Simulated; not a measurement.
CaF2 (Fluorite):

```xyz
3
Lattice="0.0000 2.7310 2.7310 2.7310 0.0000 2.7310 2.7310 2.7310 0.0000" Properties=species:S:1:pos:R:3 pbc="T T T"
Ca    0.0000    0.0000    0.0000
F     4.0965    4.0965    4.0965
F     1.3655    1.3655    1.3655
```

| Quantity | Value |
| --- | --- |
| Program | unnamed code |
| Task | relaxation of cell and atoms |
| Functional | BLYP |
| Potentials or basis | built-in PAW |
| Cutoff | 420 eV (not typed: the program's choice for these potentials) |
| k mesh | 8 × 8 × 8 |
| Occupations | fermi-dirac, width 0.05 eV |
| Spin | no spin polarisation |

At the start: volume 13.58 Å³/atom.

Question: Where does the relaxation end?

Answer: It ends after 8 steps and the volume is 14.24 Å³/atom (+4.9 %); space group Fm-3m (No. 225, to 0.05 Å).

Step by step:
| step | energy change (eV) | largest force (eV/Å) | volume (Å³) |
| --- | --- | --- | --- |
| 1 | 0.0000 | 0.0000 | 40.74 |
| 2 | -0.0142 | 0.0000 | 42.39 |
| 3 | -0.0139 | 0.0000 | 42.49 |
| 4 | -0.0238 | 0.0000 | 42.49 |
| 5 | -0.0233 | 0.0000 | 42.70 |
| 6 | -0.0241 | 0.0000 | 42.70 |
| 7 | -0.0240 | 0.0000 | 42.73 |
| 8 | -0.0240 | 0.0000 | 42.73 |

Final structure:
```
CELL_PARAMETERS angstrom
0.00000 2.77487 2.77487
2.77487 0.00000 2.77487
2.77487 2.77487 0.00000
ATOMIC_POSITIONS crystal
Ca 0.00000 0.00000 0.00000
F 0.75000 0.75000 0.75000
F 0.25000 0.25000 0.25000
```

Caveat: the plane-wave basis is chosen anew once the cell has moved, so the energies of steps on either side of that aren't comparable; the pressure holds a Pulay correction of +0.7 GPa for the finite cutoff; the PAW data sets come from PBE, with cores solved anew for the run's functional, which leaves a small shift of forces and pressure.

The BLYP cell relaxation behind this (3 atoms in its input) took 4.6 s of wall time on 2 threads of Arm Neoverse V2, with a peak memory of 0.3 GiB. Command: `dft run input.yaml --threads 2 --pin off --max-ram 5632MiB --backend cpu --events-out ev --progress --plain --runs-dir out`. The host was shared, so the time is rough. The program was a development build.
